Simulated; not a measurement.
Wanted: the native input for a run.

```yaml
Task: phonons
Functional: PBEsol
Potentials_or_basis: built-in PAW
Cutoff: "420 eV (not typed: the program's choice for these potentials)"
k_mesh: 10 × 10 × 4
Occupations: fermi-dirac, width 0.05 eV
Spin: no spin polarisation
```

Crystal: NbRu3.

```xyz
4
Lattice="2.7751 0.0000 0.0000 -1.3875 2.4033 0.0000 0.0000 0.0000 9.0133" Properties=species:S:1:pos:R:3 pbc="T T T"
Ru    0.0000    1.6022    2.1190
Ru    0.0000    1.6022    6.8943
Ru    0.0000    0.0000    0.0000
Nb    0.0000    0.0000    4.5066
```

The cell comes from a database or a generator and needn't be the stable form of this composition.

One way to write it, as run:

input.yaml

```yaml
crystal:
  lattice:
    - [2.7750604702, 0.0, 0.0]
    - [-1.3875302351, 2.4032728643, 0.0]
    - [0.0, 0.0, 9.013267]
  atoms:
    - { symbol: Ru, position: [0.3333333333, 0.6666666667, 0.235094] }
    - { symbol: Ru, position: [0.3333333333, 0.6666666667, 0.764906] }
    - { symbol: Ru, position: [0.0, 0.0, 0.0] }
    - { symbol: Nb, position: [0.0, 0.0, 0.5] }
hamiltonian:
  xc: pbesol
  pseudopotentials: { kind: paw }
kpoints:
  mp_grid: { grid: [10, 10, 4] }
scf:
  occupations: { method: fermi_dirac, width: 0.05 }
phonons:
  method: dfpt
```

Potentials or basis: built-in PAW.

Run with:

```sh
$ dft run input.yaml --threads 2 --pin off --max-ram 5632MiB --backend cpu --events-out ev --progress --plain --runs-dir out
```

It gave:

- Band gap on the k mesh: none (metal or under the smearing width)
- Highest phonon frequency at Γ: 211 cm⁻¹

Run time: 110 s on 2 threads of Arm Neoverse V2, with other jobs on the host, peak memory 0.99 GiB.
